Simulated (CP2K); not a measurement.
GeSe:

```xyz
8
Lattice="10.7900 0.0000 0.0000 0.0000 3.8200 0.0000 0.0000 0.0000 4.3800" Properties=species:S:1:pos:R:3 pbc="T T T"
Se    1.5969    0.9550    2.2031
Se    6.9919    0.9550    4.3669
Se    3.7981    2.8650    0.0131
Se    9.1931    2.8650    2.1769
Ge    9.4844    0.9550    0.4643
Ge    4.0894    0.9550    1.7257
Ge    6.7006    2.8650    2.6543
Ge    1.3056    2.8650    3.9157
```

Base run:

* Program: CP2K 2026.2
* Functional: RPBE
* Potentials or basis: POTENTIAL_UZH Se GTH-PBE-q6, Ge GTH-PBE-q4; DZVP-MOLOPT-PBE-GTH basis
* Density cutoff: 9184 eV
* k mesh: 2 × 5 × 5
* Occupations: fermi-dirac, width 0.05 eV
* Spin: no spin polarisation

Its results: band gap on the k mesh 0.77 eV, direct; pressure 5.1 GPa; largest force 0.248 eV/Å.

**Question.** The run is repeated on the same cell with these changes: functional from RPBE to PBEsol. What comes out?

**Answer.** Band gap on the k mesh 0.64 eV, direct; pressure 2.4 GPa; largest force 0.354 eV/Å.

PBEsol binds more tightly than RPBE, so the same cell stands under less pressure.

Caveats: the potentials were made for another functional, which shifts forces and pressure; an odd mesh through Γ misses points on the zone boundary, where band edges often lie; the basis of atomic orbitals isn't converged, which shifts pressures, moduli and gaps.

Run times: two timed runs behind this (inputs of 8 atoms) took 23 s of wall time each, on one thread of Arm Neoverse V2. Launch command: `OMP_NUM_THREADS=1 cp2k.psmp -i gese_charges.inp -o gese_charges.out`. The hosts were shared with other jobs, which can slow a run.
